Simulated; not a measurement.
**GdCd2 under changes of volume**

One of the cells (24.766 Å³/atom); the others are scaled copies at fixed shape and fractional positions:

```
Gd Cd
1.0
     4.96464    0.00000    0.00000
    -2.48232    4.29950    0.00000
     0.00000    0.00000    3.48080
Gd Cd
1 2
Cartesian
  0.0000 0.0000 0.0000
  0.0000 2.8663 1.7404
  2.4823 1.4332 1.7404
```

The cell comes from a database or a generator and needn't be the stable form of this composition.

```yaml
Program: an electronic-structure code
Functional: PBE
Potentials_or_basis: built-in PAW
Cutoff: "420 eV (not typed: the program's choice for these potentials)"
k_mesh: 6 × 6 × 8
Occupations: fermi-dirac, width 0.05 eV
Spin: collinear spin, ferromagnetic start
Starting_moments: "[7.0, 0.0, 0.0] μB"
```

```tsv
volume (Å³/atom)	energy over the lowest point (meV/atom)	pressure (GPa)
23.280	29.93	5.3
23.776	16.14	3.7
24.271	6.84	2.4
24.766	1.62	1.1
25.262	0.00	0.0
25.757	1.63	-1.0
26.252	?	?
```

Q: What does the run at 26.252 Å³/atom give?

A: Energy over the lowest point 6.13 meV/atom; pressure -1.8 GPa.

Worked out: A Birch-Murnaghan fit of order 3 (a polynomial in V^(-2/3)) to the other rows has its minimum at 25.25 Å³/atom with B0 = V·E''(V) = 54 GPa and B' = 4.5 at fixed shape and positions, which overstates the stiffness. It gives 6.18 meV/atom at 26.252 Å³/atom, against the run's 6.13, and -dE/dV = -1.9 GPa, against -1.8.

Energies are extrapolated to zero smearing.

Caveats: without U or exact exchange the f levels are misplaced, which can shift volumes.

Cost: 7 timed runs behind this (PBE single point; inputs of 3 atoms) took 5.4 to 5.8 s of wall time each (median 5.7 s), on 2 threads of AMD EPYC 7B13 (Zen 3). Launch command: `dft run input.yaml --threads 2 --pin off --max-ram 5120MiB --backend cpu --events-out ev --progress --plain --runs-dir out`. The hosts were shared, and the program was a development build.
